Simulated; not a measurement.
# MgZnO2: a two-dimensional strain map, part 2 of 3

The task, for MgZnO2: strain the cell in the xy plane and along z independently.

DFT PBEsol, scalar-relativistic, plane waves, PAW. Earlier steps stand in the parts before.

## (14) Variant: dr2_threshold 1.0e-08

File input.yaml:

```yaml
crystal:
  lattice:
    - [3.3057012125, 0.0, 0.0]
    - [-1.6528506062, 2.8628212273, 0.0]
    - [0.0, 0.0, 5.365373]
  atoms:
    - { symbol: Mg, position: [0.3333333333, 0.6666666667, 0.49674] }
    - { symbol: Zn, position: [0.6666666667, 0.3333333333, 0.003184] }
    - { symbol: O, position: [0.3333333333, 0.6666666667, 0.882732] }
    - { symbol: O, position: [0.6666666667, 0.3333333333, 0.389344] }
basis:
  ecutwfc: 420
kpoints:
  mp_grid: { grid: [9, 9, 6] }
hamiltonian:
  xc: pbesol
scf:
  occupations: { method: gaussian, width: 0.05 }
  convergence: { dr2_threshold: 1.0e-08 }
output:
  forces: true
  eigenvalues: true
  stress: true
```

Launch:

```sh
$ dft run input.yaml --threads 1 --pin off --max-ram 1228MiB --backend cpu --events-out ev --progress --plain --runs-dir out
```

The program printed:

```text
Warning: output.stress: scf.convergence.dr2_threshold = 1e-8 eV is looser than the 4e-10 eV advised for a printed stress (1e-10 eV for each atom of the cell: 4). What an SCF threshold leaves in a stress goes as its square root, and in the free energy as the threshold itself, and one threshold admits the most on a small cell: of the crystals measured, under no hybrid functional and no lock of the moments, on runs that ended without the residual-converged pass, on stresses that held no estimate of that error, the worst erred by over 100 MPa in a component at 1e-7 eV an atom and by under 5 at 1e-10. Set scf.convergence.dr2_threshold to 4e-10 eV or tighter. The threshold is an SCF's pass mark: one that does not reach it within its budget of iterations ends unconverged, or closes short of it on a stop that the run arms, and scf.convergence.dr2_threshold's page says what that costs each kind of run
Warning: RAYON_NUM_THREADS=1 ignored (pool sized by the plan → 1); use --threads N
Engine: dft, x86_64-unknown-linux-gnu
Pseudopotentials: kind: paw
Pseudopotential: Mg, paw, valence charge 10, recommended cutoff 420 eV (normal), Mg.paw
Pseudopotential: Zn, paw, valence charge 12, recommended cutoff 420 eV (normal), Zn.paw
Pseudopotential: O, paw, valence charge 6, recommended cutoff 420 eV (normal), O.paw
Functional definition: PBEsol
  exchange = pbesol_x
  correlation = pbesol_c
Crystal: 4 atoms, lattice volume = 50.776 Å³
Basis set: ecut = 420 eV, 989 PW (Γ), exchange–correlation on 48×48×72 points (8 copies of the dense FFT grid, shifted against one another)
Bands: 21, of which v1, the nominal top of the filled ones, is band 17 counted from 1 (16 counted from 0)
Symmetry: 6 space group operations
Space group: P3m1 (ITA 156), of the structure as read, at distance tolerance 3.7e-5 Å
k-points: 62 of 486 (time reversal used)
Non-local potential: Mg, projectors of the file, l = 0: 3, l = 1: 2, l = 2: 1
Non-local potential: Zn, projectors of the file, l = 0: 2, l = 1: 2, l = 2: 3, l = 3: 1
Non-local potential: O, projectors of the file, l = 0: 2, l = 1: 2, l = 2: 1
PAW form: soft (Blöchl's): semilocal exchange-correlation on the pseudo side does not see the compensation charge
PAW frozen core: Mg, regenerated for the run's functional, and the local potential with it (the file was generated under x = pbe(κ = 0.804, μ = 0.2195149727645171), c = pbe(β = 0.06672455060314922))
PAW frozen core: Zn, regenerated for the run's functional, and the local potential with it (the file was generated under x = pbe(κ = 0.804, μ = 0.2195149727645171), c = pbe(β = 0.06672455060314922))
PAW frozen core: O, regenerated for the run's functional, and the local potential with it (the file was generated under x = pbe(κ = 0.804, μ = 0.2195149727645171), c = pbe(β = 0.06672455060314922))
PAW one-centre angular grid: Mg, 110 points (default); XC on 64 Gauss nodes
PAW one-centre angular grid: Zn, 590 points (default); XC on 64 Gauss nodes
PAW one-centre angular grid: O, 110 points (default); XC on 64 Gauss nodes
Initial density: superposition of atomic densities (neutral atoms: chi_scale 0, normalization atom), corrected by the library's trained network
Initial wavefunctions: pseudopotential atomic-orbital guess
Functional: x = pbesol(κ = 0.804, μ = 0.12345679012345678), c = pbesol(β = 0.046)
SCF iter   1: F=—  HF=-6317.706214 eV  |F-HF|=—  |Δ(HF+E_count)|=         —  Δρ=1.49e-2  dr2=9.68e-2  ethr=1.77e-3  ⟨swp⟩=6.0  Hψ=6325  notcnv=0
preconditioner: auto → Resta (q_TF=auto, 2.552 Å⁻¹)  ε∞=5.4  [insulator: Δε(μ)=1.373 eV  Ē_g=12.676 eV  σ=0.050 eV  W_gap=1.00  n_scr=22 (ndim 8)  ℏωp=26.6 eV  f_vac=0.044  D(μ)=0.00/eV (n_scr^D=0)  ε∞_Penn≈5.4]
SCF iter   2: F=—  HF=-6317.680886 eV  |F-HF|=—  |Δ(HF+E_count)|=   2.53e-2  Δρ=2.68e-3  dr2=1.50e-3  ethr=2.85e-4  ⟨swp⟩=2.3  Hψ=2503  notcnv=0
SCF iter   3: F=—  HF=-6317.680625 eV  |F-HF|=—  |Δ(HF+E_count)|=   2.61e-4  Δρ=1.10e-3  dr2=5.06e-4  ethr=4.40e-6  ⟨swp⟩=2.2  Hψ=2155  notcnv=0
SCF iter   4: F=—  HF=-6317.680638 eV  |F-HF|=—  |Δ(HF+E_count)|=   1.33e-5  Δρ=4.00e-4  dr2=8.19e-5  ethr=1.49e-6  ⟨swp⟩=2.0  Hψ=2154  notcnv=0
SCF iter   5: F=—  HF=-6317.680703 eV  |F-HF|=—  |Δ(HF+E_count)|=   6.51e-5  Δρ=2.05e-4  dr2=1.54e-5  ethr=2.41e-7  ⟨swp⟩=2.0  Hψ=1984  notcnv=0
SCF iter   6: F=—  HF=-6317.680707 eV  |F-HF|=—  |Δ(HF+E_count)|=   4.26e-6  Δρ=4.54e-5  dr2=1.11e-6  ethr=4.52e-8  ⟨swp⟩=2.0  Hψ=1984  notcnv=0
SCF iter   7: F=—  HF=-6317.680706 eV  |F-HF|=—  |Δ(HF+E_count)|=   1.42e-6  Δρ=4.03e-5  dr2=5.74e-7  ethr=3.26e-9  ⟨swp⟩=2.0  Hψ=2108  notcnv=0
SCF iter   8: F=—  HF=-6317.680706 eV  |F-HF|=—  |Δ(HF+E_count)|=   1.22e-7  Δρ=7.18e-6  dr2=2.43e-8  ethr=1.69e-9  ⟨swp⟩=2.0  Hψ=1984  notcnv=0
SCF iter   9: F=-6317.680706 eV  HF=-6317.680706 eV  |F-HF|=8.68e-10  |Δ(HF+E_count)|=   4.20e-8  Δρ=1.40e-6  dr2=1.24e-9  ethr=2.94e-11  ⟨swp⟩=4.0  Hψ=4481  notcnv=0
SCF 1 converged in 9 iterations: F = -6317.680706 eV  dr2 = 1.24e-9
SCF converged after 9 iterations
Free energy (F): -6317.680706 eV
Harris-Foulkes:  -6317.680706 eV  (|F-HF|=8.68e-10)
Internal energy: -6317.680706 eV  (E = F + TS)
E sigma→0 (E₀):  -6317.680706 eV
Fermi energy:    6.102720 eV
--- Per-component energies (eV) ---
  E_band       = -330.664783
  E_kinetic    = 555.270598
  E_local      = -3969.105234  (includes V_loc(G=0)·N_el)
  E_nonlocal   = 812.684774
  E_hartree    = 1523.200951
  E_xc         = -309.231060
  E_vxc        = -275.713271  (∫ρ·V_xc dr)
  E_paw        = -2380.393055  (= ΣΔE_a)
  E_vpaw       = -500.209056  (= ΣTr[D̂ρ^β])
  E_aug_tail   = 0.004444  (compensation charges beyond the density's cutoff)
  E_ewald      = -2551.038916
  E_core_change = 0.926793  (= ΣΔE_core)
  E_smearing   = -0.000000  (= −TS)
  E_closure    = -0.000000  (closes the sum)
  Σ components = -6317.680706   (vs F -6317.680706, Δ=0.00e0)
--- Forces (eV/Å), atoms counted from 1 ---
  atom   1  Mg     0.00000000    -0.00000000     0.14446285
  atom   2  Zn     0.00000000     0.00000000     0.21576118
  atom   3  O      0.00000000     0.00000000    -0.01708915
  atom   4  O      0.00000000     0.00000000    -0.34312139
  max |Σ_I F_I| component: 1.35e-5 eV/Å
--- Stress (GPa, compression-positive) ---
       -6.250283       0.000000       0.000000
        0.000000      -6.250283      -0.000000
        0.000000      -0.000000     -10.859597
  P = ⅓ Tr σ = -7.7867 GPa (-77.867 kbar)
--- Band table (eV; the first three rows and the last of 62) ---
  k-point 0: bands = ["-66.9047", "-33.8703", "-33.8399", "-33.8399", "-11.5912", "-10.8414", "0.2906", "0.2906", "0.6199", "1.2196", "1.2196", "1.2434", "4.2414", "4.2414", "5.1010", "5.3487", "5.3487", "6.8556", "11.7957", "13.6485", "18.4129"]
  k-point 1: bands = ["-66.9047", "-33.8703", "-33.8399", "-33.8399", "-11.5592", "-10.8779", "0.2900", "0.2900", "0.5062", "1.2169", "1.2169", "1.4443", "4.2562", "4.2562", "4.7258", "5.3380", "5.3380", "7.3427", "11.4096", "14.0355", "18.3517"]
  k-point 2: bands = ["-66.9047", "-33.8704", "-33.8399", "-33.8399", "-11.4822", "-10.9639", "0.2891", "0.2891", "0.3646", "1.2116", "1.2116", "1.7952", "4.1549", "4.2870", "4.2870", "5.3160", "5.3160", "8.2510", "10.6213", "14.8907", "17.4209"]
  k-point 61: bands = ["-66.9031", "-33.8669", "-33.8615", "-33.8544", "-10.9575", "-10.5699", "0.4425", "0.6959", "0.8562", "1.1768", "1.2594", "1.5105", "2.4952", "2.8306", "3.3139", "4.2474", "4.5137", "12.9374", "13.1307", "13.3069", "13.8248"]
```

Run time: 5.1 s. Hardware: 1 thread of an x86-64 CPU, shared host; peak memory 0.43 GiB.

| run | ending | energy change | pressure (GPa) | gap (eV) | force (eV/Å) | cycles | time |
| --- | --- | --- | --- | --- | --- | --- | --- |
| step 13 | converged | 0 | -7.8 | 1.51 | 0.34 | 8 | 5.1 s |
| variant | converged | 0.0 meV/atom | -7.8 | 1.51 | 0.34 | 9 | 5.1 s |

With the changed convergence setting the energy agrees within 0.5 meV/atom. Cost: 9 SCF cycles against 8.

## (15) p = 0.030, q = -0.030

File input.yaml:

```yaml
crystal:
  lattice:
    - [3.4048722488, 0.0, 0.0]
    - [-1.7024361244, 2.9487058642, 0.0]
    - [0.0, 0.0, 5.052827]
  atoms:
    - { symbol: Mg, position: [0.3333333333, 0.6666666667, 0.49674] }
    - { symbol: Zn, position: [0.6666666667, 0.3333333333, 0.003184] }
    - { symbol: O, position: [0.3333333333, 0.6666666667, 0.882732] }
    - { symbol: O, position: [0.6666666667, 0.3333333333, 0.389344] }
basis:
  ecutwfc: 420
kpoints:
  mp_grid: { grid: [9, 9, 6] }
hamiltonian:
  xc: pbesol
scf:
  occupations: { method: gaussian, width: 0.05 }
output:
  forces: true
  stress: true
  eigenvalues: true
  write_density: true
  write_potential: true
  elf: true
  volumetric_format: npy
```

Launch:

```sh
$ dft run input.yaml --threads 1 --pin off --max-ram 1228MiB --backend cpu --events-out ev --progress --plain --runs-dir out
```

The program printed:

```text
Warning: RAYON_NUM_THREADS=1 ignored (pool sized by the plan → 1); use --threads N
[... 8 set-up lines as earlier in the session ...]
Crystal: 4 atoms, lattice volume = 50.730 Å³
Basis set: ecut = 420 eV, 989 PW (Γ), exchange–correlation on 48×48×72 points (8 copies of the dense FFT grid, shifted against one another)
Bands: 21, of which v1, the nominal top of the filled ones, is band 17 counted from 1 (16 counted from 0)
[... 2 set-up lines as earlier in the session ...]
k-points: 62 of 486 (time reversal used)
[... 13 set-up lines as earlier in the session ...]
SCF iter   1: F=—  HF=-6317.656235 eV  |F-HF|=—  |Δ(HF+E_count)|=         —  Δρ=1.49e-2  dr2=9.72e-2  ethr=1.77e-3  ⟨swp⟩=6.0  Hψ=6327  notcnv=0
preconditioner: auto → Resta (q_TF=auto, 2.552 Å⁻¹)  ε∞=5.4  [insulator: Δε(μ)=1.477 eV  Ē_g=12.645 eV  σ=0.050 eV  W_gap=1.00  n_scr=22 (ndim 8)  ℏωp=26.6 eV  f_vac=0.054  D(μ)=0.00/eV (n_scr^D=0)  ε∞_Penn≈5.4]
SCF iter   2: F=—  HF=-6317.630862 eV  |F-HF|=—  |Δ(HF+E_count)|=   2.54e-2  Δρ=2.74e-3  dr2=1.64e-3  ethr=2.86e-4  ⟨swp⟩=2.3  Hψ=2516  notcnv=0
SCF iter   3: F=—  HF=-6317.630534 eV  |F-HF|=—  |Δ(HF+E_count)|=   3.28e-4  Δρ=1.10e-3  dr2=5.39e-4  ethr=4.83e-6  ⟨swp⟩=2.0  Hψ=2293  notcnv=0
SCF iter   4: F=—  HF=-6317.630538 eV  |F-HF|=—  |Δ(HF+E_count)|=   4.29e-6  Δρ=4.87e-4  dr2=1.20e-4  ethr=1.58e-6  ⟨swp⟩=2.0  Hψ=2047  notcnv=0
SCF iter   5: F=—  HF=-6317.630526 eV  |F-HF|=—  |Δ(HF+E_count)|=   1.23e-5  Δρ=1.96e-4  dr2=1.63e-5  ethr=3.53e-7  ⟨swp⟩=2.0  Hψ=1984  notcnv=0
SCF iter   6: F=—  HF=-6317.630551 eV  |F-HF|=—  |Δ(HF+E_count)|=   2.52e-5  Δρ=5.66e-5  dr2=1.87e-6  ethr=4.79e-8  ⟨swp⟩=2.0  Hψ=1984  notcnv=0
SCF iter   7: F=—  HF=-6317.630553 eV  |F-HF|=—  |Δ(HF+E_count)|=   1.73e-6  Δρ=5.22e-5  dr2=9.96e-7  ethr=5.50e-9  ⟨swp⟩=2.0  Hψ=2108  notcnv=0
SCF iter   8: F=-6317.630553 eV  HF=-6317.630553 eV  |F-HF|=3.61e-8  |Δ(HF+E_count)|=   2.56e-7  Δρ=8.20e-6  dr2=3.44e-8  ethr=2.94e-10  ⟨swp⟩=7.0  Hψ=8822  notcnv=0
SCF 1 converged in 8 iterations: F = -6317.630553 eV  dr2 = 3.44e-8
SCF converged after 8 iterations
Free energy (F): -6317.630553 eV
Harris-Foulkes:  -6317.630553 eV  (|F-HF|=3.61e-8)
Internal energy: -6317.630553 eV  (E = F + TS)
E sigma→0 (E₀):  -6317.630553 eV
Fermi energy:    6.055504 eV
--- Per-component energies (eV) ---
  E_band       = -330.475418
  E_kinetic    = 555.369281
  E_local      = -3973.438328  (includes V_loc(G=0)·N_el)
  E_nonlocal   = 812.688753
  E_hartree    = 1525.473089
  E_xc         = -309.275608
  E_vxc        = -275.770461  (∫ρ·V_xc dr)
  E_paw        = -2380.420469  (= ΣΔE_a)
  E_vpaw       = -500.277661  (= ΣTr[D̂ρ^β])
  E_aug_tail   = 0.004481  (compensation charges beyond the density's cutoff)
  E_ewald      = -2548.958544
  E_core_change = 0.926793  (= ΣΔE_core)
  E_smearing   = -0.000000  (= −TS)
  E_closure    = 0.000000  (closes the sum)
  Σ components = -6317.630553   (vs F -6317.630553, Δ=0.00e0)
--- Forces (eV/Å), atoms counted from 1 ---
  atom   1  Mg     0.00000000     0.00000000    -0.51039156
  atom   2  Zn     0.00000000     0.00000000    -0.39222592
  atom   3  O      0.00000000    -0.00000000     0.63129823
  atom   4  O      0.00000000     0.00000000     0.27144290
  max |Σ_I F_I| component: 1.24e-4 eV/Å
--- Stress (GPa, compression-positive) ---
      -11.165962       0.000000       0.000000
        0.000000     -11.165962       0.000000
        0.000000       0.000000      -0.589112
  P = ⅓ Tr σ = -7.6403 GPa (-76.403 kbar)
--- Band table (eV; the first three rows and the last of 62) ---
  k-point 0: bands = ["-66.9394", "-33.9008", "-33.8797", "-33.8797", "-11.5384", "-10.7561", "0.4041", "0.4041", "0.8210", "1.1882", "1.1882", "1.2022", "4.0990", "4.0990", "5.2232", "5.2484", "5.2484", "6.8615", "11.6429", "14.3339", "17.7101"]
  k-point 1: bands = ["-66.9394", "-33.9008", "-33.8797", "-33.8797", "-11.4914", "-10.8071", "0.4031", "0.4031", "0.5830", "1.1821", "1.1821", "1.5067", "4.1293", "4.1293", "4.8455", "5.2289", "5.2289", "7.3876", "11.3723", "14.6251", "17.6353"]
  k-point 2: bands = ["-66.9394", "-33.9009", "-33.8797", "-33.8797", "-11.3660", "-10.9406", "0.3481", "0.4012", "0.4012", "1.1700", "1.1700", "1.8953", "4.1926", "4.1926", "4.3117", "5.1863", "5.1863", "8.3530", "10.6990", "15.4310", "17.5114"]
  k-point 61: bands = ["-66.9383", "-33.8985", "-33.8949", "-33.8899", "-10.8556", "-10.6944", "0.5366", "0.6267", "0.6542", "1.1974", "1.2793", "1.4719", "2.4792", "2.8393", "3.4330", "4.3639", "4.8091", "12.9633", "13.2800", "13.5111", "13.8640"]
```

Run time: 6.4 s. Hardware: 1 thread of an x86-64 CPU, shared host; peak memory 0.42 GiB.

Density in a lattice plane of the grid's cell (edges 3.40 and 5.05 Å, at 0.333 of the third edge), which holds Zn and O.

Values in e/Å³, 12 rows by 8 columns:
```
 0.26  0.30  0.29  0.30  1.02  5.97  3.96  0.63
 0.20  0.27  0.25  0.19  0.27  0.51  0.44  0.22
 0.11  0.15  0.14  0.10  0.09  0.11  0.10  0.09
 0.06  0.07  0.07  0.06  0.07  0.09  0.08  0.07
 0.08  0.06  0.06  0.10  0.20  0.33  0.29  0.16
 0.15  0.09  0.10  0.23  0.79  2.05  1.65  0.53
 0.22  0.09  0.11  0.38  2.09  6.59  5.38  1.19
 0.18  0.07  0.09  0.31  1.63  5.21  4.19  0.96
 0.11  0.05  0.06  0.17  0.56  1.29  1.07  0.38
 0.09  0.05  0.06  0.13  0.37  0.73  0.63  0.26
 0.15  0.09  0.10  0.23  1.14  7.42  4.84  0.67
 0.22  0.18  0.20  0.35  2.54 34.85 20.66  1.23
```
Columns run along the first of these edges and rows up along the second, over one cell in 8 and 12 even steps from the bottom left corner. Atoms in the plane (fractional): Zn at (0.67, 0.00), O at (0.67, 0.39).

ELF in the same plane.

Ten even steps from ' ' (0.00) to '@' (0.84):
```
::==++++==::....            ....
::++****++--........      ......
--++****++==::..................
--==++++++--::................::
::--====--::....................
....::::::..                    
                ............    
            ..::--==++++++==--..
..          --++##%%%%%%%%##**==
::        ..++%%@@@@@@@@@@@@%%**
==        ::##@@@@@@####%%@@@@%%
++..    ..==##@@@@%%====##@@@@%%
++::    ..==##@@@@%%**++##@@@@%%
==..    ..--**%%@@@@@@%%@@@@%%**
::..      ::--++####%%%%%%##**==
..        ....::::----------::::
..        ......................
..................        ......
....::::::......            ....
..::--==--::....            ....
```
Columns run along the first of these edges and rows up along the second, over one cell in 16 and 20 even steps from the bottom left corner. Atoms in the plane (fractional): Zn at (0.67, 0.00), O at (0.67, 0.39).

Both are smooth fields of the valence electrons: close to the nuclei they are not physical.

Outside the cores ELF peaks at 0.85 in the shell around O, 0.6 Å from O; 0.84 on the O–Mg line, 0.7 Å from O.

## (16) p = 0.030, q = 0.000

input.yaml, as its differences from that of step 15:

```diff
@@ -4,3 +4,3 @@
     - [-1.7024361244, 2.9487058642, 0.0]
-    - [0.0, 0.0, 5.052827]
+    - [0.0, 0.0, 5.2091]
   atoms:
@@ -22,5 +22 @@
   eigenvalues: true
-  write_density: true
-  write_potential: true
-  elf: true
-  volumetric_format: npy
```

Launch:

```sh
$ dft run input.yaml --threads 1 --pin off --max-ram 1228MiB --backend cpu --events-out ev --progress --plain --runs-dir out
```

The program printed (excerpt; [...] marks lines left out):

```text
[...]
SCF converged after 8 iterations
Free energy (F): -6317.589007 eV
[...]
E sigma→0 (E₀):  -6317.589007 eV
Fermi energy:    5.679199 eV
[...]
--- Forces (eV/Å), atoms counted from 1 ---
  atom   1  Mg     0.00000000     0.00000000    -0.18945051
  atom   2  Zn    -0.00000000     0.00000000    -0.07800093
  atom   3  O     -0.00000000     0.00000000     0.32630655
[...]
--- Stress (GPa, compression-positive) ---
      -12.295618       0.000000       0.000000
        0.000000     -12.295618       0.000000
        0.000000       0.000000      -7.545367
  P = ⅓ Tr σ = -10.7122 GPa (-107.122 kbar)
--- Band table (eV; the first three rows and the last of 62) ---
  k-point 0: bands = ["-67.3532", "-34.3134", "-34.2917", "-34.2917", "-11.7286", "-11.0145", "0.0937", "0.0937", "0.4782", "0.8628", "0.8628", "0.9942", "3.8661", "3.8661", "4.8506", "4.9226", "4.9226", "6.4347", "11.1961", "13.6024", "17.4091"]
[...]
```

Wall time 5.2 s (1 thread of an x86-64 CPU, shared host); peak memory 0.43 GiB.

(Part 2 of 3 ends here.)
